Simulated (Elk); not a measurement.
The system is GaP.

```
Ga P
1.0
     3.84172    0.00000    0.00000
    -1.92086    3.32703    0.00000
     0.00000    0.00000    6.33293
Ga P
2 2
Cartesian
  0.0000 2.2180 0.0003
  1.9209 1.1090 3.1668
  0.0000 2.2180 2.3682
  1.9209 1.1090 5.5346
```

Measurements of this composition are mostly on another form, of space group No. 216.

Base run:

| Quantity | Value |
| --- | --- |
| Program | Elk 11.2.3 (patched build) |
| Functional | TB-mBJ |
| Potentials or basis | APW+lo |
| rgkmax | 8 |
| k mesh | 8 × 8 × 4 |
| Occupations | fermi-dirac, width 0.05 eV |
| Spin | no spin polarisation |

Its results: band gap on the k mesh 2.23 eV, indirect (least direct gap 2.26 eV).

Q: The run is repeated on the same cell with these changes: functional from TB-mBJ to PBEsol. What comes out?

A: Band gap on the k mesh 1.27 eV, direct.

Caveats: some core charge leaks from the spheres; this is a model potential without an energy functional, so only levels have meaning (some runs).

Wall time of the runs with 4 atoms in the input: PBEsol band structure, 50 s; TB-mBJ band structure, 3.4 min. They ran on 8 threads of Arm Neoverse V1. Launch command: `OMP_NUM_THREADS=8 elk`. The times give a sense of scale, and aren't a controlled comparison. The hosts were shared, so the times are rough.
